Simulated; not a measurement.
Crystal: CaCl2.

```xyz
6
Lattice="6.4052 0.0000 0.0000 0.0000 6.4052 0.0000 0.0000 0.0000 4.1843" Properties=species:S:1:pos:R:3 pbc="T T T"
Ca    0.0000    0.0000    0.0000
Ca    3.2026    3.2026    2.0922
Cl    1.2605    5.1447    2.0922
Cl    1.9421    1.9421    0.0000
Cl    5.1447    1.2605    2.0922
Cl    4.4631    4.4631    0.0000
```

The cell comes from a database or a generator and needn't be the stable form of this composition.

Base run:

| Property | Result |
| --- | --- |
| Program | unnamed code |
| Functional | LDA |
| Potentials or basis | built-in PAW |
| Cutoff | 420 eV |
| Density cutoff | 1680 eV |
| k mesh | 4 × 4 × 6 |
| Occupations | fixed |
| Spin | no spin polarisation |

Its results: band gap on the k mesh 5.05 eV, direct; pressure -2.9 GPa; largest force 0.081 eV/Å.

The run is repeated on the same cell with these changes: functional from LDA to r2SCAN; cutoff from 420 eV to 500 eV; density cutoff from 1680 eV to 2000 eV; level from lda to r2scan. What comes out?

Band gap on the k mesh 5.92 eV, direct; pressure -0.2 GPa; largest force 0.003 eV/Å.

Caveats: the PAW data sets come from PBE, with cores solved anew for the run's functional, which leaves a small shift of forces and pressure.

Not every run made on this cell is shown here.

Wall times with 6 atoms in the input: LDA band structure, 3.2 s; r2SCAN band structure, 5.8 s. They ran on 2 threads of AMD EPYC 7R13 (Zen 3). Launch command: `dft run input.yaml --threads 2 --pin off --max-ram 29491MiB --backend cpu --events-out ev --progress --plain --runs-dir out`. This isn't a like-for-like benchmark. The hosts were shared, and the program was a development build.
